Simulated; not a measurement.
HgSe:

```
CELL_PARAMETERS angstrom
0.00000 2.90461 2.90461
2.90461 0.00000 2.90461
2.90461 2.90461 0.00000
ATOMIC_POSITIONS crystal
Hg 0.00000 0.00000 0.00000
Se 0.50000 0.50000 0.50000
```

Measurements of this composition are mostly on another form, of space group No. 216.

| Item | Value |
| --- | --- |
| Program | unnamed code |
| Task | relaxation of cell and atoms |
| Functional | revPBE |
| Potentials or basis | built-in PAW |
| Cutoff | 420 eV (not typed: the program's choice for these potentials) |
| k mesh | 8 × 8 × 8 |
| Occupations | fermi-dirac, width 0.05 eV |
| Spin | no spin polarisation |

At the start: volume 24.51 Å³/atom.

**Question.** Where does the relaxation end?

**Answer.** It ends after 4 steps and the volume is 25.08 Å³/atom (+2.3 %); space group Fm-3m (No. 225, to 0.05 Å).

Step by step:
```tsv
step	energy change (eV)	largest force (eV/Å)	volume (Å³)
1	0.0000	0.0000	49.01
2	-0.0031	0.0000	50.63
3	-0.0040	0.0000	50.16
4	-0.0042	0.0000	50.16
```

Final structure:
```cif
data_structure
_symmetry_space_group_name_H-M 'P 1'
_symmetry_Int_Tables_number 1
_cell_length_a 4.1396
_cell_length_b 4.1396
_cell_length_c 4.1396
_cell_angle_alpha 60.000
_cell_angle_beta 60.000
_cell_angle_gamma 60.000
_cell_volume 50.16
loop_
_atom_site_label
_atom_site_type_symbol
_atom_site_fract_x
_atom_site_fract_y
_atom_site_fract_z
_atom_site_occupancy
Hg1 Hg 0.00000 0.00000 0.00000 1
Se1 Se 0.50000 0.50000 0.50000 1
```

Caveat: the plane-wave basis is chosen anew once the cell has moved, so the energies of steps on either side of that aren't comparable; the PAW data sets come from PBE, with cores solved anew for the run's functional, which leaves a small shift of forces and pressure.

Cost: the revPBE cell relaxation behind this (2 atoms in its input) needed 5 s of wall time on 2 threads of Arm Neoverse V1, with a peak memory of 0.34 GiB. The command was `dft run input.yaml --threads 2 --pin off --max-ram 5632MiB --backend cpu --events-out ev --progress --plain --runs-dir out`. The host was shared, and the program was a development build.
